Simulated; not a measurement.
**ZrO2 under changes of volume**

One of the cells (10.990 Å³/atom); the others are scaled copies at fixed shape and fractional positions:

```
CELL_PARAMETERS angstrom
0.00000 2.54507 2.54507
2.54507 0.00000 2.54507
2.54507 2.54507 0.00000
ATOMIC_POSITIONS crystal
Zr 0.00000 0.00000 0.00000
O 0.75000 0.75000 0.75000
O 0.25000 0.25000 0.25000
```

Measurements of this composition are mostly on another form, of space group No. 14.

| Property | Result |
| --- | --- |
| Program | unnamed code |
| Functional | LDA |
| Potentials or basis | built-in PAW |
| Cutoff | 420 eV (not typed: the program's choice for these potentials) |
| k mesh | 9 × 9 × 9 |
| Occupations | fermi-dirac, width 0.05 eV |
| Spin | no spin polarisation |

```tsv
volume (Å³/atom)	energy over the lowest point (meV/atom)	pressure (GPa)	gap on the mesh (eV)
10.331	?	?	?
10.551	0.00	0.8	3.41
10.770	2.74	-4.6	3.35
10.990	12.49	-9.5	3.30
11.210	28.58	-13.9	3.24
11.430	50.38	-17.8	3.19
11.650	77.17	-21.3	3.14
```

Problem. What does the run at 10.331 Å³/atom give?

Solution. Energy over the lowest point 5.26 meV/atom; pressure 6.8 GPa; gap on the mesh 3.46 eV.

Worked out: A Birch-Murnaghan fit of order 3 (a polynomial in V^(-2/3)) to the other rows has its minimum at 10.58 Å³/atom with B0 = V·E''(V) = 272 GPa and B' = 4.4. It gives 5.15 meV/atom at 10.331 Å³/atom, against the run's 5.26, and -dE/dV = 6.8 GPa, against 6.8. A straight line through the other rows of the gap, of slope -2.72 eV per unit of ln V, extrapolates to 3.47 eV, against the run's 3.46.

Energies are extrapolated to zero smearing.

Caveats: odd divisions of the mesh miss points on the zone boundary, where band edges often lie, so the gap on the mesh can be too wide; the PAW data sets come from PBE, with cores solved anew for the run's functional, which leaves a small shift of forces and pressure.

A mesh can miss the band edges. Spin-orbit coupling on Zr is left out.

Cost: 7 timed runs behind this (LDA single point; inputs of 3 atoms) took 0.89 to 1.3 s of wall time each (median 1.1 s), on 2 threads of AMD EPYC 7R43 (Zen 3). Launch command: `dft run input.yaml --threads 2 --pin off --max-ram 5632MiB --backend cpu --events-out ev --progress --plain --runs-dir out`. The hosts were shared, so the times are rough. The program was a development build.
